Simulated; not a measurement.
**TiC: response to a stretch of c alone**

A series on TiC: a stretch of c alone, -6 to +6 %; the rest of the cell is held and the atoms relax. Wanted: energy, stress and any gap along the series.

Program: an electronic-structure code. Level of theory: DFT PBEsol, scalar-relativistic, plane waves, PAW. These are calculated values, not measurements.

**The experiment to reproduce.**

From “Reflectance spectral studies of spark plasma sintered tungsten carbide pellet”, 2024, arxiv:2411.15754, for a ceramic of TiC: lattice constant a 4.325 Å.

The results are compared with them further down.

### 1 The structure to begin with

It takes space group Fm-3m (No. 225, cubic). The conventional cell has a = 4.331 Å, b = 4.331 Å, c = 4.331 Å, α = 90.00°, β = 90.00°, γ = 90.00°. Ti (site symmetry m-3m) is surrounded by 6 C at 2.17 Å. C (site symmetry m-3m) has 6 Ti at 2.17 Å as nearest neighbours.

Structure file:

```cif
data_structure
_symmetry_space_group_name_H-M 'P 1'
_symmetry_Int_Tables_number 1
_cell_length_a 3.0628
_cell_length_b 3.0628
_cell_length_c 3.0628
_cell_angle_alpha 60.000
_cell_angle_beta 60.000
_cell_angle_gamma 60.000
_cell_volume 20.32
loop_
_atom_site_label
_atom_site_type_symbol
_atom_site_fract_x
_atom_site_fract_y
_atom_site_fract_z
_atom_site_occupancy
Ti1 Ti 0.00000 0.00000 0.00000 1
C1 C 0.50000 0.50000 0.50000 1
```

Source of the structure: the Materials Project (structure only).

### 2 Quick check of gap, pressure and forces

The input, input.yaml:

```yaml
crystal:
  lattice:
    - [0.0, 2.1657188437, 2.1657188437]
    - [2.1657188437, 0.0, 2.1657188437]
    - [2.1657188437, 2.1657188437, 0.0]
  atoms:
    - { symbol: Ti, position: [0.0, 0.0, 0.0] }
    - { symbol: C, position: [0.5, 0.5, 0.5] }
basis:
  ecutwfc: 420
kpoints:
  mp_grid: { grid: [8, 8, 8] }
hamiltonian:
  xc: pbesol
scf:
  occupations: { method: gaussian, width: 0.1 }
output:
  forces: true
  stress: true
  eigenvalues: true
```

Output, shortened:

```text
Warning: RAYON_NUM_THREADS=1 ignored (pool sized by the plan → 1); use --threads N
[...]
Pseudopotentials: kind: paw
Pseudopotential: Ti, paw, valence charge 12, recommended cutoff 420 eV (normal), Ti.paw
Pseudopotential: C, paw, valence charge 4, recommended cutoff 420 eV (normal), C.paw
Functional definition: PBEsol
[...]
Crystal: 2 atoms, lattice volume = 20.316 Å³
Basis set: ecut = 420 eV, 411 PW (Γ), exchange–correlation on 48×48×48 points (8 copies of the dense FFT grid, shifted against one another)
Bands: 12, of which v1, the nominal top of the filled ones, is band 8 counted from 1 (7 counted from 0)
Symmetry: 48 space group operations
Space group: Fm-3m (ITA 225), of the structure as read, at distance tolerance 2.7e-5 Å
k-points: 29 of 512
[...]
SCF iter   1: F=—  HF=-2722.411994 eV  |F-HF|=—  |Δ(HF+E_count)|=         —  Δρ=1.02e-2  dr2=2.34e-2  ethr=1.77e-3  ⟨swp⟩=4.3  Hψ=1715  notcnv=0
[...]
SCF iter   6: F=-2722.406220 eV  HF=-2722.406220 eV  |F-HF|=1.64e-10  |Δ(HF+E_count)|=   1.06e-9  Δρ=1.08e-6  dr2=2.23e-10  ethr=1.34e-10  ⟨swp⟩=2.1  Hψ=1114  notcnv=0
[...]
SCF converged after 6 iterations
Free energy (F): -2722.406220 eV
[...]
E sigma→0 (E₀):  -2722.405298 eV
Entropy (-TS):   -0.001846 eV (-0.923 meV/atom)
Fermi energy:    14.534615 eV
[...]
--- Forces (eV/Å), atoms counted from 1 ---
  atom   1  Ti    -0.00000000     0.00000000     0.00000000
  atom   2  C      0.00000000    -0.00000000    -0.00000000
[...]
--- Stress (GPa, compression-positive) ---
       -6.709809      -0.000000      -0.000000
        0.000000      -6.709809       0.000000
       -0.000000       0.000000      -6.709809
  P = ⅓ Tr σ = -6.7098 GPa (-67.098 kbar)
--- Band table (eV; the first three rows and the last of 29) ---
  k-point 0: bands = ["-41.7103", "-17.8476", "-17.8476", "-17.8476", "2.2076", "15.2499", "15.2499", "15.2499", "16.2852", "16.2852", "16.2852", "16.3199"]
[...]
```

Wall time 0.8 s (1 thread of an x86-64 CPU, shared host); peak memory 0.33 GiB.

Read-out: pressure -6.7 GPa, largest force 0.00 eV/Å, gap on this mesh none (metal). The gap decides the next run's mesh: 16×16×16 points.

### 3 Relaxing cell and atoms

Edit input.yaml of step 2 so:

```diff
@@ -11,3 +11,3 @@
 kpoints:
-  mp_grid: { grid: [8, 8, 8] }
+  mp_grid: { grid: [16, 16, 16] }
 hamiltonian:
@@ -20 +20,6 @@
   eigenvalues: true
+relax:
+  adjacent_minimum: "off"
+  f_tol: 0.005
+  max_steps: 80
+  cell: { stress_tol: 0.05 }
```

Output:

```text
Warning: RAYON_NUM_THREADS=1 ignored (pool sized by the plan → 1); use --threads N
Engine: dft, x86_64-unknown-linux-gnu
[... 4 set-up lines as earlier in the session ...]
  exchange = pbesol_x
  correlation = pbesol_c
Crystal: 2 atoms, lattice volume = 20.316 Å³
Basis set: ecut = 420 eV, 411 PW (Γ), exchange–correlation on 48×48×48 points (8 copies of the dense FFT grid, shifted against one another)
Bands: 12, of which v1, the nominal top of the filled ones, is band 8 counted from 1 (7 counted from 0)
[... 2 set-up lines as earlier in the session ...]
k-points: 145 of 4096
Non-local potential: Ti, projectors of the file, l = 0: 3, l = 1: 2, l = 2: 3, l = 3: 1
Non-local potential: C, projectors of the file, l = 0: 2, l = 1: 2, l = 2: 1
PAW form: soft (Blöchl's): semilocal exchange-correlation on the pseudo side does not see the compensation charge
PAW frozen core: Ti, regenerated for the run's functional, and the local potential with it (the file was generated under x = pbe(κ = 0.804, μ = 0.2195149727645171), c = pbe(β = 0.06672455060314922))
PAW frozen core: C, regenerated for the run's functional, and the local potential with it (the file was generated under x = pbe(κ = 0.804, μ = 0.2195149727645171), c = pbe(β = 0.06672455060314922))
PAW one-centre angular grid: Ti, 590 points (default); XC on 64 Gauss nodes
PAW one-centre angular grid: C, 110 points (default); XC on 64 Gauss nodes
Initial density: superposition of atomic densities (neutral atoms: chi_scale 0, normalization atom), corrected by the library's trained network
Initial wavefunctions: pseudopotential atomic-orbital guess
Functional: x = pbesol(κ = 0.804, μ = 0.12345679012345678), c = pbesol(β = 0.046)
SCF iter   1: F=—  HF=-2722.414210 eV  |F-HF|=—  |Δ(HF+E_count)|=         —  Δρ=1.04e-2  dr2=2.50e-2  ethr=1.77e-3  ⟨swp⟩=4.3  Hψ=8662  notcnv=0
preconditioner: auto → none  [metal: Δε(μ)=0.026 eV  Ē_g=7.849 eV  σ=0.100 eV  W_gap=0.15  n_scr=8 (ndim 8)  ℏωp=23.3 eV  f_vac=0.000  D(μ)=0.39/eV (n_scr^D=0)  sad-step TF]
SCF iter   2: F=—  HF=-2722.410500 eV  |F-HF|=—  |Δ(HF+E_count)|=   3.71e-3  Δρ=6.91e-3  dr2=1.22e-2  ethr=1.56e-4  ⟨swp⟩=1.0  Hψ=2900  notcnv=0
SCF iter   3: F=—  HF=-2722.408100 eV  |F-HF|=—  |Δ(HF+E_count)|=   2.40e-3  Δρ=6.17e-4  dr2=4.81e-5  ethr=7.62e-5  ⟨swp⟩=2.1  Hψ=2129  notcnv=0
SCF iter   4: F=—  HF=-2722.408085 eV  |F-HF|=—  |Δ(HF+E_count)|=   1.48e-5  Δρ=1.14e-4  dr2=1.12e-6  ethr=3.01e-7  ⟨swp⟩=3.0  Hψ=2895  notcnv=0
iter 5 did not close the SCF: its close was put off for the readings that it lacked (scf_convergence_deferred on its scf_iter line)
SCF iter   5: F=-2722.408086 eV  HF=-2722.408086 eV  |F-HF|=4.21e-9  |Δ(HF+E_count)|=   8.90e-7  Δρ=5.53e-6  dr2=6.42e-9  ethr=7.00e-9  ⟨swp⟩=2.3  Hψ=2177  notcnv=0
SCF iter   6: F=-2722.408086 eV  HF=-2722.408086 eV  |F-HF|=6.37e-12  |Δ(HF+E_count)|=   1.07e-9  Δρ=5.19e-7  dr2=2.58e-11  ethr=4.01e-11  ⟨swp⟩=2.0  Hψ=5234  notcnv=0
SCF 1 converged in 6 iterations: F = -2722.408086 eV  dr2 = 2.58e-11
relax step   1: F+E_penalty+E_count = -2722.40808629 eV  Δ(F+E_penalty+E_count) = +0.000e0 eV  max|allowed force component| = 5.391e-30 eV/Å  Δτ_max = 0.0000 Å  P = -6.734 GPa  Ω = 20.316 Å³  (6 SCF iters, dr2 threshold 1.00e-7 eV, accepted)
Crystal: 2 atoms, lattice volume = 19.840 Å³
Basis set: ecut = 420 eV, 387 PW (Γ), exchange–correlation on 48×48×48 points (8 copies of the dense FFT grid, shifted against one another)
Initial density: handed on by an earlier stage of this run
Initial wavefunctions: those handed on with the density
iter 1 solved again at ethr=4.72e-5 eV; its pass at ethr=3.10e-3 eV (dr2=7.55e-3 eV) is discarded
SCF iter   1: F=—  HF=-2722.421514 eV  |F-HF|=—  |Δ(HF+E_count)|=         —  Δρ=5.42e-3  dr2=7.52e-3  ethr=4.72e-5  ⟨swp⟩=1.0  Hψ=11546  notcnv=0
preconditioner: auto → none  [metal: Δε(μ)=0.014 eV  Ē_g=8.072 eV  σ=0.100 eV  W_gap=0.08  n_scr=8 (ndim 8)  ℏωp=23.6 eV  f_vac=0.000  D(μ)=0.40/eV (n_scr^D=0)]
SCF iter   2: F=—  HF=-2722.420300 eV  |F-HF|=—  |Δ(HF+E_count)|=   1.21e-3  Δρ=1.99e-3  dr2=1.05e-3  ethr=4.70e-5  ⟨swp⟩=1.8  Hψ=1919  notcnv=0
SCF iter   3: F=—  HF=-2722.420109 eV  |F-HF|=—  |Δ(HF+E_count)|=   1.91e-4  Δρ=1.72e-4  dr2=5.97e-6  ethr=6.56e-6  ⟨swp⟩=2.0  Hψ=2017  notcnv=0
SCF iter   4: F=—  HF=-2722.420114 eV  |F-HF|=—  |Δ(HF+E_count)|=   4.33e-6  Δρ=4.16e-5  dr2=1.09e-7  ethr=3.73e-8  ⟨swp⟩=2.2  Hψ=2276  notcnv=0
iter 5 did not close the SCF: its close was put off for the readings that it lacked (scf_convergence_deferred on its scf_iter line)
SCF iter   5: F=-2722.420114 eV  HF=-2722.420114 eV  |F-HF|=4.99e-10  |Δ(HF+E_count)|=   8.60e-8  Δρ=2.90e-6  dr2=7.68e-10  ethr=6.80e-10  ⟨swp⟩=2.6  Hψ=2771  notcnv=0
SCF iter   6: F=-2722.420114 eV  HF=-2722.420114 eV  |F-HF|=9.60e-11  |Δ(HF+E_count)|=  2.86e-11  Δρ=7.89e-7  dr2=1.02e-10  ethr=4.80e-12  ⟨swp⟩=1.0  Hψ=5227  notcnv=0
SCF 2 converged in 6 iterations: F = -2722.420114 eV  dr2 = 1.02e-10
relax step   2: F+E_penalty+E_count = -2722.42011365 eV  Δ(F+E_penalty+E_count) = -1.203e-2 eV  max|allowed force component| = 1.131e-29 eV/Å  Δτ_max = 0.0000 Å  P = -0.720 GPa  Ω = 19.840 Å³  energy of the carried Pulay correction = +7.908e-4 eV  (6 SCF iters, dr2 threshold 2.00e-7 eV, accepted)
Crystal: 2 atoms, lattice volume = 19.785 Å³
iter 1 solved again at ethr=7.45e-7 eV; its pass at ethr=3.10e-3 eV (dr2=1.19e-4 eV) is discarded
SCF iter   1: F=—  HF=-2722.420347 eV  |F-HF|=—  |Δ(HF+E_count)|=         —  Δρ=6.44e-4  dr2=1.06e-4  ethr=7.45e-7  ⟨swp⟩=1.0  Hψ=10050  notcnv=0
preconditioner: auto → none  [metal: Δε(μ)=0.013 eV  Ē_g=8.064 eV  σ=0.100 eV  W_gap=0.07  n_scr=8 (ndim 8)  ℏωp=23.6 eV  f_vac=0.000  D(μ)=0.39/eV (n_scr^D=0)]
SCF iter   2: F=—  HF=-2722.420330 eV  |F-HF|=—  |Δ(HF+E_count)|=   1.69e-5  Δρ=2.38e-4  dr2=1.49e-5  ethr=6.61e-7  ⟨swp⟩=1.8  Hψ=1916  notcnv=0
iter 3 did not close the SCF: its close was put off for the readings that it lacked (scf_convergence_deferred on its scf_iter line)
SCF iter   3: F=-2722.420327 eV  HF=-2722.420327 eV  |F-HF|=5.62e-8  |Δ(HF+E_count)|=   2.71e-6  Δρ=2.11e-5  dr2=9.20e-8  ethr=9.33e-8  ⟨swp⟩=2.0  Hψ=2023  notcnv=0
iter 4 did not close the SCF: its close was put off for the readings that it lacked (scf_convergence_deferred on its scf_iter line)
SCF iter   4: F=-2722.420327 eV  HF=-2722.420327 eV  |F-HF|=9.90e-10  |Δ(HF+E_count)|=   3.63e-9  Δρ=4.97e-6  dr2=1.61e-9  ethr=5.75e-10  ⟨swp⟩=2.2  Hψ=2243  notcnv=0
iter 5 did not close the SCF: its close was put off for the readings that it lacked (scf_convergence_deferred on its scf_iter line)
SCF iter   5: F=-2722.420327 eV  HF=-2722.420327 eV  |F-HF|=4.55e-13  |Δ(HF+E_count)|=   1.23e-9  Δρ=3.16e-7  dr2=6.63e-12  ethr=1.01e-11  ⟨swp⟩=2.6  Hψ=2727  notcnv=0
SCF iter   6: F=-2722.420327 eV  HF=-2722.420327 eV  |F-HF|=9.09e-13  |Δ(HF+E_count)|=  1.82e-12  Δρ=6.77e-8  dr2=7.43e-13  ethr=1.00e-12  ⟨swp⟩=1.0  Hψ=4060  notcnv=0
SCF 3 converged in 6 iterations: F = -2722.420327 eV  dr2 = 7.43e-13
relax step   3: F+E_penalty+E_count = -2722.42032706 eV  Δ(F+E_penalty+E_count) = -2.134e-4 eV  max|allowed force component| = 3.632e-30 eV/Å  Δτ_max = 0.0000 Å  P = +0.028 GPa  Ω = 19.785 Å³  energy of the carried Pulay correction = +8.843e-4 eV  (6 SCF iters, dr2 threshold 2.00e-7 eV, accepted)
Initial wavefunctions: pseudopotential atomic-orbital guess (no wavefunctions were taken with the density)
iter 1 solved again at ethr=3.75e-9 eV; its pass at ethr=3.10e-3 eV (dr2=6.00e-7 eV) is discarded
SCF iter   1: F=—  HF=-2722.419544 eV  |F-HF|=—  |Δ(HF+E_count)|=         —  Δρ=9.97e-5  dr2=3.97e-7  ethr=3.75e-9  ⟨swp⟩=2.7  Hψ=13170  notcnv=0
preconditioner: auto → none  [metal: Δε(μ)=0.012 eV  Ē_g=8.060 eV  σ=0.100 eV  W_gap=0.07  n_scr=8 (ndim 8)  ℏωp=23.6 eV  f_vac=0.000  D(μ)=0.39/eV (n_scr^D=0)]
SCF iter   2: F=—  HF=-2722.419545 eV  |F-HF|=—  |Δ(HF+E_count)|=   4.85e-7  Δρ=4.82e-5  dr2=6.76e-8  ethr=2.48e-9  ⟨swp⟩=2.0  Hψ=2196  notcnv=0
SCF iter   3: F=—  HF=-2722.419545 eV  |F-HF|=—  |Δ(HF+E_count)|=   8.74e-8  Δρ=5.29e-6  dr2=8.94e-10  ethr=4.22e-10  ⟨swp⟩=2.2  Hψ=2290  notcnv=0
SCF iter   4: F=—  HF=-2722.419545 eV  |F-HF|=—  |Δ(HF+E_count)|=   1.21e-9  Δρ=6.87e-7  dr2=2.23e-11  ethr=5.59e-12  ⟨swp⟩=2.1  Hψ=2397  notcnv=0
iter 5 did not close the SCF: its close was put off for the readings that it lacked (scf_convergence_deferred on its scf_iter line)
SCF iter   5: F=-2722.419545 eV  HF=-2722.419545 eV  |F-HF|=0.00e0  |Δ(HF+E_count)|=  1.55e-11  Δρ=7.35e-8  dr2=6.32e-13  ethr=1.00e-12  ⟨swp⟩=1.0  Hψ=1740  notcnv=0
SCF iter   6: F=-2722.419545 eV  HF=-2722.419545 eV  |F-HF|=9.09e-13  |Δ(HF+E_count)|=    0.00e0  Δρ=7.87e-9  dr2=8.06e-15  ethr=1.00e-12  ⟨swp⟩=3.0  Hψ=5694  notcnv=0
SCF 4 converged in 6 iterations: F = -2722.419545 eV  dr2 = 8.06e-15
relax step   4: F+E_penalty+E_count = -2722.41954463 eV  Δ(F+E_penalty+E_count) = +7.824e-4 eV  max|allowed force component| = 4.980e-30 eV/Å  Δτ_max = 0.0000 Å  P = -0.027 GPa  Ω = 19.785 Å³  stress off target by 2.65e-2 GPa  SCF on the basis re-selected at this cell (its energy is not comparable with the rows above)  (6 SCF iters)
basis re-selected at this cell: Δ(F+E_penalty+E_count) = +7.824e-4 eV, ΔP = -0.055 GPa vs the last step (what re-selecting the basis moved, of the pressure what is left beyond the Pulay correction that the steps carried, after the strain that the cell walked since its last selection, with what the two solves' SCF thresholds leave and, on support functions, any second-order correction that the steps lacked; it is no measure of the basis error at this ecutwfc). This SCF's stress stands 2.65e-2 GPa from its target on what of the cell is left free (relax.cell.stress_tol is 5.00e-2 GPa) and its largest allowed force component is 4.98e-30 eV/Å (relax.f_tol is 5.00e-3 eV/Å): within both
SCF converged after 6 iterations
Free energy (F): -2722.419545 eV
Harris-Foulkes:  -2722.419545 eV  (|F-HF|=9.09e-13)
Internal energy: -2722.417594 eV  (E = F + TS)
E sigma→0 (E₀):  -2722.418569 eV
Entropy (-TS):   -0.001951 eV (-0.975 meV/atom)
Fermi energy:    15.028295 eV
--- Per-component energies (eV) ---
  E_band       = -103.801051
  E_kinetic    = 363.224246
  E_local      = -759.609293  (includes V_loc(G=0)·N_el)
  E_nonlocal   = 33.359474
  E_hartree    = 309.174176
  E_xc         = -146.730392
  E_vxc        = -183.958809  (∫ρ·V_xc dr)
  E_paw        = -1116.380036  (= ΣΔE_a)
  E_vpaw       = -175.165162  (= ΣTr[D̂ρ^β])
  E_aug_tail   = 0.000138  (compensation charges beyond the density's cutoff)
  E_ewald      = -1405.616391
  E_core_change = 0.160485  (= ΣΔE_core)
  E_smearing   = -0.001951  (= −TS)
  E_closure    = 0.000000  (closes the sum)
  Σ components = -2722.419545   (vs F -2722.419545, Δ=0.00e0)
--- Forces (eV/Å), atoms counted from 1 ---
  atom   1  Ti    -0.00000000     0.00000000     0.00000000
  atom   2  C      0.00000000    -0.00000000    -0.00000000
  max |Σ_I F_I| component: 8.97e-30 eV/Å
--- Stress (GPa, compression-positive) ---
       -0.026512       0.000000      -0.000000
        0.000000      -0.026512      -0.000000
        0.000000      -0.000000      -0.026512
  P = ⅓ Tr σ = -0.0265 GPa (-0.265 kbar)
--- Band table (eV; the first three rows and the last of 145) ---
  k-point 0: bands = ["-41.1714", "-17.2954", "-17.2954", "-17.2954", "2.5422", "15.7180", "15.7180", "15.7180", "16.7736", "16.7736", "16.7736", "16.8363"]
  k-point 1: bands = ["-41.1681", "-17.3178", "-17.2975", "-17.2975", "2.6348", "15.2681", "15.5219", "15.5219", "16.0953", "16.0953", "17.0182", "17.8469"]
  k-point 2: bands = ["-41.1590", "-17.3810", "-17.3033", "-17.3033", "2.9065", "14.3752", "14.7459", "14.7459", "16.1650", "16.1650", "17.3603", "18.9479"]
  k-point 144: bands = ["-41.0581", "-17.6381", "-17.6381", "-17.4940", "5.5089", "11.8262", "11.8262", "12.2697", "17.9283", "17.9283", "18.7158", "20.4483"]
--- Relaxed structure (3 steps of the walk, 3 accepted, 1 SCFs on fresh bases) ---
  F+E_penalty+E_count = -2722.41954463 eV   max|allowed force component| = 4.980e-30 eV/Å   (the final SCF, on the basis selected at the relaxed cell)
  cell:  # Å, volume = 19.7850 Å³
    - [-1.2738430082238977e-34, 2.146686655564126, 2.1466866555641264]
    - [2.146686655564126, -4.58583482960603e-34, 2.1466866555641264]
    - [2.146686655564126, 2.146686655564126, 4.0762976263164716e-34]
  atoms:
    - { symbol: Ti, position: [-4.631665442727766e-36, 7.410664708360888e-36, 3.70533235418929e-36] }
    - { symbol: C, position: [0.5, 0.5, 0.5] }
```

It took 4.1 s on 1 thread of an x86-64 CPU, shared host; peak memory 0.41 GiB.

Relaxation path:

```
step  energy from step 1 (eV/cell)  largest force component (eV/Å)  pressure (GPa)  volume (Å³)
   1                        0.0000                          0.0000           -6.73        20.32
   2                       -0.0120                          0.0000           -0.72        19.84
   3                       -0.0122                          0.0000            0.03        19.78
   4                       -0.0115                          0.0000           -0.03        19.78
```

Step 1 is the start. Step 4 repeats the geometry before it on a plane-wave basis chosen anew for that cell, so its energy need not be comparable with the rows above.

Lengths and angles in the start's conventional setting:

|  | before | after | change |
| --- | --- | --- | --- |
| a (Å) | 4.331 | 4.293 | -0.9 % |
| b (Å) | 4.331 | 4.293 | -0.9 % |
| c (Å) | 4.331 | 4.293 | -0.9 % |
| volume (Å³/atom) | 10.16 | 9.89 | -2.6 % |
| shortest distance (Å) | 2.166 | 2.147 | -0.9 % |
| space group (0.01 Å) | Fm-3m | Fm-3m | same |

Forces and stress were held to the start's 48 operations: a distortion of lower symmetry was not tested.

### 4 Zero strain

The input, input.yaml:

```yaml
crystal:
  lattice:
    - [2.1466866556, 2.1466866556, 0.0]
    - [-2.1466866556, 2.1466866556, 0.0]
    - [0.0, 0.0, 4.2933733111]
  atoms:
    - { symbol: Ti, position: [0.0, 0.0, 0.0] }
    - { symbol: Ti, position: [0.5, 0.5, 0.5] }
    - { symbol: C, position: [0.5, 0.5, 0.0] }
    - { symbol: C, position: [0.0, 0.0, 0.5] }
basis:
  ecutwfc: 420
kpoints:
  mp_grid: { grid: [14, 14, 10] }
hamiltonian:
  xc: pbesol
scf:
  occupations: { method: gaussian, width: 0.1 }
output:
  forces: true
  stress: true
  eigenvalues: true
```

Output, shortened:

```text
Warning: RAYON_NUM_THREADS=1 ignored (pool sized by the plan → 1); use --threads N
[...]
[... 4 set-up lines as earlier in the session ...]
[...]
Crystal: 4 atoms, lattice volume = 39.570 Å³
Basis set: ecut = 420 eV, 775 PW (Γ), exchange–correlation on 48×48×60 points (8 copies of the dense FFT grid, shifted against one another)
Bands: 20, of which v1, the nominal top of the filled ones, is band 16 counted from 1 (15 counted from 0)
Symmetry: 32 space group operations
Space group: Fm-3m (ITA 225), of the structure as read, at distance tolerance 3.4e-5 Å
k-points: 216 of 1960
[...]
SCF iter   1: F=—  HF=-5444.851659 eV  |F-HF|=—  |Δ(HF+E_count)|=         —  Δρ=1.05e-2  dr2=4.93e-2  ethr=1.77e-3  ⟨swp⟩=4.7  Hψ=16569  notcnv=0
[...]
SCF converged after 6 iterations
Free energy (F): -5444.839695 eV
[...]
E sigma→0 (E₀):  -5444.838129 eV
Entropy (-TS):   -0.003133 eV (-0.783 meV/atom)
Fermi energy:    15.048094 eV
[...]
--- Forces (eV/Å), atoms counted from 1 ---
  atom   1  Ti     0.00000000    -0.00000000     0.00000000
  atom   2  Ti     0.00000000    -0.00000000     0.00000000
  atom   3  C      0.00000000     0.00000000     0.00000000
  atom   4  C      0.00000000    -0.00000000     0.00000000
[...]
--- Stress (GPa, compression-positive) ---
        0.023296      -0.000000      -0.000000
        0.000000       0.023296      -0.000000
       -0.000000      -0.000000      -0.141042
  P = ⅓ Tr σ = -0.0315 GPa (-0.315 kbar)
--- Band table (eV; the first three rows and the last of 216) ---
  k-point 0: bands = ["-41.1714", "-41.0582", "-17.7890", "-17.4854", "-17.4854", "-17.2956", "-17.2954", "-17.2954", "2.5424", "4.8683", "11.5803", "13.2865", "15.0358", "15.0358", "15.7178", "15.7180", "15.7180", "16.7738", "16.7738", "16.7742"]
[...]
```

Wall time 3.6 s (1 thread of an x86-64 CPU, shared host); peak memory 0.46 GiB.

The crystal is set up in a cell of 4 atoms whose axes suit the strains; its energy is the zero of the series.

### 5 Strain -2.0 %

Edit input.yaml of step 4 so:

```diff
@@ -4,3 +4,3 @@
     - [-2.1466866556, 2.1466866556, 0.0]
-    - [0.0, 0.0, 4.2933733111]
+    - [0.0, 0.0, 4.2075058449]
   atoms:
```

Output, shortened:

```text
Warning: RAYON_NUM_THREADS=1 ignored (pool sized by the plan → 1); use --threads N
[...]
[... 4 set-up lines as earlier in the session ...]
[...]
Crystal: 4 atoms, lattice volume = 38.779 Å³
Basis set: ecut = 420 eV, 751 PW (Γ), exchange–correlation on 48×48×60 points (8 copies of the dense FFT grid, shifted against one another)
Bands: 20, of which v1, the nominal top of the filled ones, is band 16 counted from 1 (15 counted from 0)
[... 1 set-up line as earlier in the session ...]
Space group: I4/mmm (ITA 139), of the structure as read, at distance tolerance 3.4e-5 Å
k-points: 216 of 1960
[...]
SCF iter   1: F=—  HF=-5444.822975 eV  |F-HF|=—  |Δ(HF+E_count)|=         —  Δρ=1.06e-2  dr2=4.88e-2  ethr=1.77e-3  ⟨swp⟩=4.7  Hψ=16672  notcnv=0
[...]
SCF converged after 6 iterations
Free energy (F): -5444.811044 eV
[...]
E sigma→0 (E₀):  -5444.809569 eV
Entropy (-TS):   -0.002950 eV (-0.738 meV/atom)
Fermi energy:    15.397663 eV
[...]
--- Forces (eV/Å), atoms counted from 1 ---
  atom   1  Ti     0.00000000    -0.00000000     0.00000000
  atom   2  Ti    -0.00000000    -0.00000000     0.00000000
  atom   3  C     -0.00000000    -0.00000000     0.00000000
  atom   4  C      0.00000000     0.00000000     0.00000000
[...]
--- Stress (GPa, compression-positive) ---
        2.617338       0.000000       0.000000
        0.000000       2.617338       0.000000
        0.000000       0.000000      12.189406
  P = ⅓ Tr σ = 5.8080 GPa (58.080 kbar)
--- Band table (eV; the first three rows and the last of 216) ---
  k-point 0: bands = ["-40.7538", "-40.6247", "-17.3896", "-17.0899", "-17.0899", "-16.8731", "-16.8731", "-16.8542", "2.8076", "5.1639", "12.0867", "13.5547", "15.3058", "15.3058", "16.0277", "16.0277", "16.1900", "17.1261", "17.1261", "17.1577"]
[...]
```

Wall time 3.5 s (1 thread of an x86-64 CPU, shared host); peak memory 0.48 GiB.

The cell is held at each strain. Atoms start from the nearest strain of the same sign that is done. Symmetry fixes all atoms here, so a single point is enough.

(Part 1 of 2 ends here.)
